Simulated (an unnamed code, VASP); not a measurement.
Two plane-wave programs on CsH

File INCAR:

```
SYSTEM = CsH
PREC = Accurate
ENCUT = 520
EDIFF = 1E-7
ISMEAR = -1
SIGMA = 0.05
LREAL = .FALSE.
LASPH = .TRUE.
NELM = 100
ALGO = Normal
ISIF = 2
LWAVE = .FALSE.
LCHARG = .TRUE.
GGA = PS
LELF = .TRUE.
LVHAR = .TRUE.
NBANDS = 12
```

File KPOINTS:

```
Automatic mesh
0
G
  7 7 7
  0 0 0
```

Contents of POSCAR:

```
CsH
1.0
    0.0000000000      3.1880000000      3.1880000000
    3.1880000000      0.0000000000      3.1880000000
    3.1880000000      3.1880000000      0.0000000000
Cs H
1 1
Direct
    0.0000000000      0.0000000000      0.0000000000
    0.5000000000      0.5000000000      0.5000000000
```

The input input.yaml:

```yaml
crystal:
  lattice:
    - [0.0, 3.188, 3.188]
    - [3.188, 0.0, 3.188]
    - [3.188, 3.188, 0.0]
  atoms:
    - { symbol: Cs, position: [0.0, 0.0, 0.0] }
    - { symbol: H, position: [0.5, 0.5, 0.5] }
hamiltonian:
  xc: pbesol
  pseudopotentials: { kind: paw }
kpoints:
  mp_grid: { grid: [7, 7, 7] }
scf:
  occupations: { method: fermi_dirac, width: 0.05 }
output:
  forces: true
  stress: true
  eigenvalues: true
```

Alike in both runs: task single point; functional PBEsol; k mesh 7 × 7 × 7; occupations fermi-dirac, width 0.05 eV; no spin polarisation.

|  | VASP | unnamed code |
| --- | --- | --- |
| version | VASP 6.6.1 | unnamed code |
| potentials or method | VASP PAW PBE potentials, release 64 (Cs_sv, H) | unnamed-code PAW |
| plane-wave cutoff (eV) | 520 | 420 |
| valence electrons in the cell | 10 | 10 |

```csv
,VASP,unnamed code,unnamed code less VASP
gap on the k mesh at the Fermi level (eV),2.39,2.41,+0.013
least direct gap on the mesh (eV),2.39,2.41,+0.013
pressure (GPa),-0.5,-0.5,-0.02
```

Caveats: spin-orbit coupling is left out, which moves the levels of the heavy elements; the PAW data sets were made with another functional, which shifts forces and pressure a little (VASP); an odd mesh through Γ misses points on the zone boundary, where band edges often lie (VASP); odd divisions of the mesh miss points on the zone boundary, where band edges often lie, so the gap on the mesh can be too wide (unnamed code); the PAW data sets come from PBE, with cores solved anew for the run's functional, which leaves a small shift of forces and pressure (unnamed code). Expect the measured gap to be larger: semilocal functionals such as PBEsol lack the derivative discontinuity.

Time and hardware:

- unnamed code: 0.62 s of wall time on 2 threads of an Arm Neoverse V2, started by `dft run input.yaml --threads 2 --pin off --max-ram 5632MiB --backend cpu --events-out ev --progress --plain --runs-dir out`.

Each time is that of a single run on a shared host, so it is rough. A time includes anything else that the run computed. The unnamed code was a development build.
